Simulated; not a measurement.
# ThH2 (I4/mmm): reference runs

How does ThH2 come out in PBE? The cell is run as given and disturbed.

Program: an electronic-structure code. These are calculated values, not measurements. Logs are shortened: lines on timing, memory, paths and dates and some standing lists are left out, and cuts for length are marked.

### 1 Starting point

It takes space group I4/mmm (No. 139, tetragonal). The conventional cell has a = 4.100 Å, b = 4.100 Å, c = 5.030 Å, α = 90.00°, β = 90.00°, γ = 90.00°. Th (site symmetry 4/mmm) is surrounded by 8 H at 2.40 Å. H (site symmetry -4m2) is surrounded by 4 Th at 2.40 Å and 2 H at 2.51 to 2.52 Å.

### 2 Single point, PBE

Contents of input.yaml:

```yaml
crystal:
  lattice:
    - [-2.05, 2.05, 2.515]
    - [2.05, -2.05, 2.515]
    - [2.05, 2.05, -2.515]
  atoms:
    - { symbol: Th, position: [0.0, 0.0, 0.0] }
    - { symbol: H, position: [0.25, 0.75, 0.5] }
    - { symbol: H, position: [0.75, 0.25, 0.5] }
kpoints:
  mp_grid: { grid: [9, 9, 9] }
scf:
  occupations: { method: fermi_dirac, width: 0.05 }
hamiltonian:
  xc: pbe
  pseudopotentials: { kind: all_electron, lapw: { basis_error: 0.001 } }
output:
  forces: true
  stress: true
  eigenvalues: true
  populations: true
```

Potentials or basis: all-electron LAPW, scalar-relativistic.

Launch:

```
$ dft run input.yaml --threads 4 --pin off --max-ram 12288MiB --backend cpu --events-out ev --progress --plain --runs-dir out
```

What it wrote:

```text
Warning: RAYON_NUM_THREADS=4 ignored (pool sized by the plan → 4); use --threads N
Th: projections on atomic orbitals take those of the free atom 1s2 2s2 2p6 3s2 3p6 3d10 4s2 4p6 4d10 4f14 5s2 5p6 5d10 5f0 6s2 6p6 6d2 7s2, of charge +0.00 (hamiltonian.pseudopotentials.projection_atoms)
H: projections on atomic orbitals take those of the free atom 1s1, of charge +0.00 (hamiltonian.pseudopotentials.projection_atoms)
LAPW: plane waves up to 6.971 Å⁻¹, error target 1.0e-3 eV per atom; small_component_spin mean_spin; H in spheres of 0.864 Å, 1 of its electrons in bands, Dirac shells []; Th in spheres of 1.541 Å, 30 of its electrons in bands, Dirac shells [] (how accurate: hamiltonian.pseudopotentials.lapw.basis_error, Limitations)
Engine: dft, aarch64-unknown-linux-gnu
Pseudopotentials: kind: all_electron
Pseudopotential: Th, LAPW, valence charge 30, lapw/all_electron/scalar/gaussian/Th, Koelling and Harmon's equation, gaussian nucleus
Pseudopotential: H, LAPW, valence charge 1, lapw/all_electron/scalar/gaussian/H, Koelling and Harmon's equation, gaussian nucleus
Functional definition: PBE
  parameter kappa = 0.804
  parameter beta = 0.06672455060314922
  exchange = pbe_x(kappa = kappa, mu = beta*pi^2/3)
  correlation = pbe_c(beta = beta)
Crystal: 3 atoms, lattice volume = 42.277 Å³
Basis set: ecut = 185.12731307568774 eV, 257 PW (Γ), exchange–correlation at level 2
Bands: 20, of which v1, the nominal top of the filled ones, is band 16 counted from 1 (15 counted from 0)
Symmetry: 16 space group operations
Space group: I4/mmm (ITA 139), of the structure as read, at distance tolerance 3.5e-5 Å
k-points: 75 of 729
Non-local potential: Th, projectors of the file, none
Non-local potential: H, projectors of the file, none
Initial density: superposition of atomic densities (chi_scale 0.1, normalization cell, long waves kept (reshape's long-wave potential 0.00 eV rms))
Initial wavefunctions: plane waves of lowest kinetic energy (no species holds an atomic orbital)
Functional: x = pbe(κ = 0.804, μ = 0.2195149727645171), c = pbe(β = 0.06672455060314922)
iter 1 solved again at ethr=2.64e-3 eV; its pass at ethr=1.00e-1 eV (dr2=8.45e-1 eV) is discarded
SCF iter   1: F=—  HF=-719336.447320 eV  |F-HF|=—  |Δ(HF+E_count)|=         —  Δρ=4.16e-2  dr2=8.45e-1  ethr=2.64e-3  ⟨swp⟩=2.0  Hψ=10315  notcnv=0
preconditioner: auto → Kerker (q_TF=auto, 2.605 Å⁻¹)  [metal: Δε(μ)=0.031 eV  Ē_g=12.302 eV  σ=0.050 eV  W_gap=0.15  n_scr=14 (ndim 8)  ℏωp=19.8 eV  f_vac=0.000  D(μ)=1.02/eV (n_scr^D=8)]
SCF iter   2: F=—  HF=-719336.081988 eV  |F-HF|=—  |Δ(HF+E_count)|=   3.65e-1  Δρ=2.41e-2  dr2=3.09e-1  ethr=2.64e-3  ⟨swp⟩=3.0  Hψ=4951  notcnv=0
SCF iter   3: F=—  HF=-719335.968153 eV  |F-HF|=—  |Δ(HF+E_count)|=   1.14e-1  Δρ=7.22e-3  dr2=3.44e-2  ethr=9.65e-4  ⟨swp⟩=3.0  Hψ=4705  notcnv=0
iter 4 solved again at ethr=2.91e-6 eV; its pass at ethr=1.08e-4 eV (dr2=9.32e-4 eV) is discarded
SCF iter   4: F=—  HF=-719335.976689 eV  |F-HF|=—  |Δ(HF+E_count)|=         —  Δρ=1.18e-3  dr2=9.19e-4  ethr=2.91e-6  ⟨swp⟩=2.2  Hψ=7981  notcnv=0
the basis was enlarged: its passes take 146.3 KiB over the memory plan, 4 of 4 planned eigensolver slots
SCF iter   5: F=—  HF=-719335.975559 eV  |F-HF|=—  |Δ(HF+E_count)|=   1.13e-3  Δρ=8.77e-4  dr2=5.25e-4  ethr=2.87e-6  ⟨swp⟩=3.1  Hψ=4770  notcnv=0
SCF iter   6: F=—  HF=-719335.975573 eV  |F-HF|=—  |Δ(HF+E_count)|=   1.32e-5  Δρ=3.95e-4  dr2=7.84e-5  ethr=1.64e-6  ⟨swp⟩=3.0  Hψ=4705  notcnv=0
SCF iter   7: F=—  HF=-719335.975580 eV  |F-HF|=—  |Δ(HF+E_count)|=   7.05e-6  Δρ=5.57e-5  dr2=2.30e-6  ethr=2.45e-7  ⟨swp⟩=3.0  Hψ=4620  notcnv=0
SCF iter   8: F=—  HF=-719335.975579 eV  |F-HF|=—  |Δ(HF+E_count)|=   4.04e-7  Δρ=2.92e-5  dr2=5.97e-7  ethr=7.19e-9  ⟨swp⟩=2.2  Hψ=4553  notcnv=0
SCF iter   9: F=-719335.975579 eV  HF=-719335.975579 eV  |F-HF|=1.70e-8  |Δ(HF+E_count)|=   1.31e-7  Δρ=8.74e-6  dr2=4.86e-8  ethr=1.87e-9  ⟨swp⟩=3.0  Hψ=4630  notcnv=0
SCF 1 converged in 9 iterations: F = -719335.975579 eV  dr2 = 4.86e-8
SCF converged after 9 iterations
Free energy (F): -719335.975579 eV
Harris-Foulkes:  -719335.975579 eV  (|F-HF|=1.70e-8)
Internal energy: -719335.967367 eV  (E = F + TS)
E sigma→0 (E₀):  -719335.971473 eV
Entropy (-TS):   -0.008212 eV (-2.737 meV/atom)
Fermi energy:    16.585736 eV
--- Per-component energies (eV) ---
  E_band       = -2184.264249
  E_kinetic    = 858915.615841
  E_xc         = -12457.071786
  E_electrostatic = -1565794.511422  (all electrons and nuclei)
  E_smearing   = -0.008212  (= −TS)
  E_closure    = 0.000000  (closes the sum)
  E_atoms      = -719320.559137  (free atoms, spherical and without spin; not in F)
  Σ components = -719335.975579   (vs F -719335.975579, Δ=0.00e0)
  Basis errors (estimates in eV, not in F): energy 5.8e-4 per atom: plane waves 5.4e-4 (3.2e-4 summed), levels above the bands 3.0e-16, relativity 1.1e-8, radial functions 4.0e-5, core shells 3.4e-7; eigenvalues (radial functions only) 1.7e-6; not estimated: angular momenta, meshes, grids; target (lapw.basis_error) 1.0e-3; muffin-tin radii H 0.864 Å, Th 1.541 Å
--- Forces (eV/Å), atoms counted from 1 ---
  atom   1  Th    -0.00000000     0.00000000     0.00000000
  atom   2  H     -0.00000000    -0.00000000     0.00000000
  atom   3  H      0.00000000     0.00000000    -0.00000000
  max |Σ_I F_I| component: 2.71e-19 eV/Å
--- Stress (GPa, compression-positive) ---
       -3.282160       0.000000       0.000000
        0.000000      -3.282160      -0.000000
        0.000000      -0.000000      -3.180765
  P = ⅓ Tr σ = -3.2484 GPa (-32.484 kbar)
--- Band table (eV; the first three rows and the last of 75) ---
  k-point 0: bands = ["-259.7266", "-167.5146", "-167.5069", "-167.5069", "-68.1055", "-68.0997", "-68.0997", "-68.0826", "-68.0686", "-23.5563", "-0.9273", "-0.9273", "-0.8798", "8.5108", "12.8304", "16.5210", "16.5210", "17.4622", "17.5876", "17.5876"]
  k-point 1: bands = ["-259.7266", "-167.5146", "-167.5069", "-167.5069", "-68.1055", "-68.0997", "-68.0997", "-68.0826", "-68.0686", "-23.5452", "-1.1137", "-0.9521", "-0.9359", "8.9555", "12.4587", "16.7768", "16.9557", "17.0125", "17.3004", "17.8991"]
  k-point 2: bands = ["-259.7266", "-167.5146", "-167.5069", "-167.5069", "-68.1055", "-68.0997", "-68.0996", "-68.0826", "-68.0685", "-23.5169", "-1.5386", "-1.0744", "-1.0146", "10.1062", "11.7683", "15.8548", "17.3230", "17.3556", "17.7004", "18.2008"]
  k-point 74: bands = ["-259.7266", "-167.5146", "-167.5069", "-167.5069", "-68.1056", "-68.0994", "-68.0994", "-68.0827", "-68.0684", "-23.4268", "-2.0398", "-1.5631", "-1.4938", "10.0935", "13.5459", "13.9641", "17.7387", "17.7578", "17.7936", "18.6717"]
--- Löwdin populations: 3 sites ---
  site symbol       q [e]
     0     Th     89.7303
     1      H      1.1167
     2      H      1.1167
  spilling = 0.000394 (of n_electrons = 92.000000)
```

It took 4.2 s on 4 threads of Arm Neoverse V1, shared host; peak memory 0.34 GiB.

Results:

```yaml
Free_energy: -719335.9756 eV
Pressure: -3.2 GPa
Band_gap_on_the_k_mesh: none (metal or under the smearing width)
Loewdin_charges: Th +0.27; H -0.12 e
```

Stress tensor (GPa, compression positive):
```
-3.28  0.00  0.00
 0.00 -3.28  0.00
 0.00  0.00 -3.18
```

Levels at points of the mesh, in eV from the Fermi level:
```csv
k point,band 13,band 14,band 15,band 16,band 17,band 18,band 19,band 20
"(0.00, 0.00, 0.00)",-17.47,-8.07,-3.76,-0.06,-0.06,0.88,1.00,1.00
```

Caveat: spin-orbit coupling is left out, which moves the levels of the heavy elements.

### 3 Equation of state, PBE

Potentials or basis: all-electron LAPW, scalar-relativistic.

This step only gathers the single runs of the series.

What came out:

| Item | Value |
| --- | --- |
| Equilibrium volume | 13.58 Å³/atom (rough: see the caveat) |
| Bulk modulus at fixed shape and positions | 94 GPa (rough) |

Energy against volume, from the lowest point:
| volume (Å³/atom) | energy (meV/atom) |
| --- | --- |
| 13.529 | 0.00 |
| 13.811 | 1.07 |
| 14.092 | 5.30 |
| 14.374 | 12.41 |
| 14.656 | 22.11 |
| 14.938 | 34.17 |

Caveat: the minimum lies near or beyond the end of the volumes run; the cell was scaled at fixed shape and fractional positions, which overstates the stiffness of a crystal with free parameters, most of all of layers and chains; spin-orbit coupling is left out, which moves the levels of the heavy elements.

### 4 Single point, PBE (atoms moved at random, drawn with an rms of 0.05 Å)

Changes to input.yaml since step 2:

```diff
@@ -6,5 +6,5 @@
   atoms:
-    - { symbol: Th, position: [0.0, 0.0, 0.0] }
-    - { symbol: H, position: [0.25, 0.75, 0.5] }
-    - { symbol: H, position: [0.75, 0.25, 0.5] }
+    - { symbol: Th, position: [-0.004652, -0.001818, -0.000894] }
+    - { symbol: H, position: [0.249585, 0.751152, 0.503484] }
+    - { symbol: H, position: [0.746084, 0.256445, 0.492727] }
 kpoints:
```

Potentials or basis: all-electron LAPW, scalar-relativistic.

Launch:

```
$ dft run input.yaml --threads 4 --pin off --max-ram 12288MiB --backend cpu --events-out ev --progress --plain --runs-dir out
```

What it wrote:

```text
Warning: RAYON_NUM_THREADS=4 ignored (pool sized by the plan → 4); use --threads N
Th: projections on atomic orbitals take those of the free atom 1s2 2s2 2p6 3s2 3p6 3d10 4s2 4p6 4d10 4f14 5s2 5p6 5d10 5f0 6s2 6p6 6d2 7s2, of charge +0.00 (hamiltonian.pseudopotentials.projection_atoms)
H: projections on atomic orbitals take those of the free atom 1s1, of charge +0.00 (hamiltonian.pseudopotentials.projection_atoms)
LAPW: plane waves up to 7.039 Å⁻¹, error target 1.0e-3 eV per atom; small_component_spin mean_spin; H in spheres of 0.854 Å, 1 of its electrons in bands, Dirac shells []; Th in spheres of 1.529 Å, 30 of its electrons in bands, Dirac shells [] (how accurate: hamiltonian.pseudopotentials.lapw.basis_error, Limitations)
[... 9 set-up lines as earlier in the session ...]
Crystal: 3 atoms, lattice volume = 42.277 Å³
Basis set: ecut = 188.77155150014684 eV, 257 PW (Γ), exchange–correlation at level 2
Bands: 20, of which v1, the nominal top of the filled ones, is band 16 counted from 1 (15 counted from 0)
Symmetry: 1 space group operations
Space group: P1 (ITA 1), of the structure as read, at distance tolerance 3.5e-5 Å
k-points: 365 of 729 (time reversal used)
[... 5 set-up lines as earlier in the session ...]
iter 1 solved again at ethr=2.70e-3 eV; its pass at ethr=1.00e-1 eV (dr2=8.63e-1 eV) is discarded
SCF iter   1: F=—  HF=-719336.444424 eV  |F-HF|=—  |Δ(HF+E_count)|=         —  Δρ=4.20e-2  dr2=8.62e-1  ethr=2.70e-3  ⟨swp⟩=2.0  Hψ=50283  notcnv=0
preconditioner: auto → Kerker (q_TF=auto, 2.605 Å⁻¹)  [metal: Δε(μ)=0.002 eV  Ē_g=12.298 eV  σ=0.050 eV  W_gap=0.01  n_scr=14 (ndim 8)  ℏωp=19.8 eV  f_vac=0.000  D(μ)=1.02/eV (n_scr^D=8)]
SCF iter   2: F=—  HF=-719336.080467 eV  |F-HF|=—  |Δ(HF+E_count)|=   3.64e-1  Δρ=2.44e-2  dr2=3.16e-1  ethr=2.69e-3  ⟨swp⟩=3.0  Hψ=24091  notcnv=0
SCF iter   3: F=—  HF=-719335.964336 eV  |F-HF|=—  |Δ(HF+E_count)|=   1.16e-1  Δρ=7.15e-3  dr2=3.37e-2  ethr=9.89e-4  ⟨swp⟩=3.0  Hψ=22912  notcnv=0
iter 4 solved again at ethr=2.68e-6 eV; its pass at ethr=1.05e-4 eV (dr2=8.57e-4 eV) is discarded
SCF iter   4: F=—  HF=-719335.972724 eV  |F-HF|=—  |Δ(HF+E_count)|=         —  Δρ=1.13e-3  dr2=8.44e-4  ethr=2.68e-6  ⟨swp⟩=2.2  Hψ=38857  notcnv=0
the basis was enlarged: its passes take 146.3 KiB over the memory plan, 4 of 4 planned eigensolver slots
SCF iter   5: F=—  HF=-719335.971712 eV  |F-HF|=—  |Δ(HF+E_count)|=   1.01e-3  Δρ=8.62e-4  dr2=5.05e-4  ethr=2.64e-6  ⟨swp⟩=3.1  Hψ=22995  notcnv=0
SCF iter   6: F=—  HF=-719335.971724 eV  |F-HF|=—  |Δ(HF+E_count)|=   1.23e-5  Δρ=3.91e-4  dr2=7.63e-5  ethr=1.58e-6  ⟨swp⟩=3.0  Hψ=22878  notcnv=0
SCF iter   7: F=—  HF=-719335.971732 eV  |F-HF|=—  |Δ(HF+E_count)|=   7.95e-6  Δρ=5.43e-5  dr2=2.18e-6  ethr=2.39e-7  ⟨swp⟩=3.0  Hψ=22457  notcnv=0
SCF iter   8: F=—  HF=-719335.971732 eV  |F-HF|=—  |Δ(HF+E_count)|=   2.14e-7  Δρ=2.57e-5  dr2=4.76e-7  ethr=6.81e-9  ⟨swp⟩=2.3  Hψ=22168  notcnv=0
SCF iter   9: F=-719335.971732 eV  HF=-719335.971732 eV  |F-HF|=2.19e-8  |Δ(HF+E_count)|=   1.33e-7  Δρ=7.89e-6  dr2=3.91e-8  ethr=1.49e-9  ⟨swp⟩=3.0  Hψ=22559  notcnv=0
SCF 1 converged in 9 iterations: F = -719335.971732 eV  dr2 = 3.91e-8
SCF converged after 9 iterations
Free energy (F): -719335.971732 eV
Harris-Foulkes:  -719335.971732 eV  (|F-HF|=2.19e-8)
Internal energy: -719335.963510 eV  (E = F + TS)
E sigma→0 (E₀):  -719335.967621 eV
Entropy (-TS):   -0.008221 eV (-2.740 meV/atom)
Fermi energy:    16.585344 eV
--- Per-component energies (eV) ---
  E_band       = -2184.251008
  E_kinetic    = 858915.623631
  E_xc         = -12457.075353
  E_electrostatic = -1565794.511788  (all electrons and nuclei)
  E_smearing   = -0.008221  (= −TS)
  E_closure    = 0.000000  (closes the sum)
  E_atoms      = -719320.559137  (free atoms, spherical and without spin; not in F)
  Σ components = -719335.971732   (vs F -719335.971732, Δ=0.00e0)
  Basis errors (estimates in eV, not in F): energy 5.9e-4 per atom: plane waves 5.5e-4 (3.3e-4 summed), levels above the bands 2.8e-16, relativity 9.1e-9, radial functions 3.8e-5, core shells 4.2e-7; eigenvalues (radial functions only) 1.4e-6; not estimated: angular momenta, meshes, grids; target (lapw.basis_error) 1.0e-3; muffin-tin radii H 0.854 Å, Th 1.529 Å
--- Forces (eV/Å), atoms counted from 1 ---
  atom   1  Th     0.02496164    -0.03816920     0.12309207
  atom   2  H     -0.01869790    -0.04304282    -0.00678300
  atom   3  H     -0.00626087     0.08120758    -0.11630453
  max |Σ_I F_I| component: 4.54e-6 eV/Å
--- Stress (GPa, compression-positive) ---
       -2.903312       0.000092      -0.045605
        0.000092      -3.591763       0.461110
       -0.045605       0.461110      -3.169556
  P = ⅓ Tr σ = -3.2215 GPa (-32.215 kbar)
--- Band table (eV; the first three rows and the last of 365) ---
  k-point 0: bands = ["-259.7260", "-167.5140", "-167.5068", "-167.5057", "-68.1049", "-68.0995", "-68.0988", "-68.0820", "-68.0680", "-23.5560", "-0.9281", "-0.9264", "-0.8796", "8.5106", "12.8300", "16.5178", "16.5233", "17.4593", "17.5855", "17.5903"]
  k-point 1: bands = ["-259.7260", "-167.5140", "-167.5068", "-167.5057", "-68.1049", "-68.0995", "-68.0987", "-68.0820", "-68.0680", "-23.5449", "-1.1138", "-0.9522", "-0.9358", "8.9552", "12.4592", "16.7752", "16.9492", "17.0167", "17.3012", "17.8983"]
  k-point 2: bands = ["-259.7260", "-167.5140", "-167.5068", "-167.5057", "-68.1049", "-68.0994", "-68.0987", "-68.0820", "-68.0680", "-23.5166", "-1.5388", "-1.0743", "-1.0147", "10.1057", "11.7703", "15.8537", "17.3206", "17.3553", "17.7013", "18.2001"]
  k-point 364: bands = ["-259.7260", "-167.5140", "-167.5068", "-167.5057", "-68.1049", "-68.0994", "-68.0986", "-68.0821", "-68.0679", "-23.4849", "-1.9215", "-1.2849", "-1.0457", "10.8223", "11.8910", "15.7046", "17.5347", "17.6032", "17.9422", "18.0298"]
--- Löwdin populations: 3 sites ---
  site symbol       q [e]
     0     Th     89.7305
     1      H      1.1167
     2      H      1.1166
  spilling = 0.000394 (of n_electrons = 92.000000)
```

populations.tsv:

```text
# site	symbol	l	j	q
# orbitals = lowdin
# n_electrons = 92.000000
# spilling = 0.000394
# projection_atom_Th: 1s2 2s2 2p6 3s2 3p6 3d10 4s2 4p6 4d10 4f14 5s2 5p6 5d10 5f0 6s2 6p6 6d2 7s2
# projection_atom_H: 1s1
0	Th	0_1S	-	2.000000
0	Th	0_2S	-	1.999997
0	Th	0_3S	-	1.999962
0	Th	0_4S	-	1.999662
0	Th	0_5S	-	1.996837
0	Th	0_6S	-	1.959018
0	Th	0_7S	-	0.451097
0	Th	1_2P	-	6.000000
0	Th	1_3P	-	6.000000
0	Th	1_4P	-	5.999995
0	Th	1_5P	-	5.999743
0	Th	1_6P	-	5.965292
0	Th	2_3D	-	10.000000
0	Th	2_4D	-	9.999999
0	Th	2_5D	-	9.999583
0	Th	2_6D	-	2.875185
0	Th	3_4F	-	14.000000
0	Th	3_5F	-	0.484144
1	H	0_1S	-	1.116681
2	H	0_1S	-	1.116599
```

Wall time 27 s (4 threads of Arm Neoverse V1, shared host); peak memory 0.63 GiB.

What came out:

```
Free energy            : -719335.9717 eV
Pressure               : -3.2 GPa
Largest force          : 0.142 eV/Å
Band gap on the k mesh : none (metal or under the smearing width)
Loewdin charges        : Th +0.27; H -0.12 e
```

Forces in eV/Å, atoms in the order of the input:
```
Th   0.025 -0.038  0.123
H   -0.019 -0.043 -0.007
H   -0.006  0.081 -0.116
```

Levels at points of the mesh, in eV from the Fermi level:
```tsv
k point	band 14	band 15	band 16	band 17	band 18	band 19
(0.00, 0.00, 0.00)	-8.07	-3.76	-0.07	-0.06	0.87	1.00
```

Caveat: spin-orbit coupling is left out, which moves the levels of the heavy elements.

### 5 Summary

| task | cell | cutoff (eV) | gap on the mesh (eV) | pressure (GPa) |
| --- | --- | --- | --- | --- |
| single point | as given | 185 | none | -3.2 |
| equation of state | as given | - | - | - |
| single point | atoms moved at random, drawn with an rms of 0.05 Å | 189 | none | -3.2 |

Alike in all rows: level PBE; potentials or basis all-electron LAPW, scalar-relativistic; no spin polarisation; k mesh 9 × 9 × 9; smearing fermi-dirac 0.05 eV; basis error allowed 0.001 eV/atom.

Caveats: spin-orbit coupling is left out, which moves the levels of the heavy elements; the minimum lies near or beyond the end of the volumes run (some runs); the cell was scaled at fixed shape and fractional positions, which overstates the stiffness of a crystal with free parameters, most of all of layers and chains (some runs).

Compare energies only between runs with the same functional and basis.
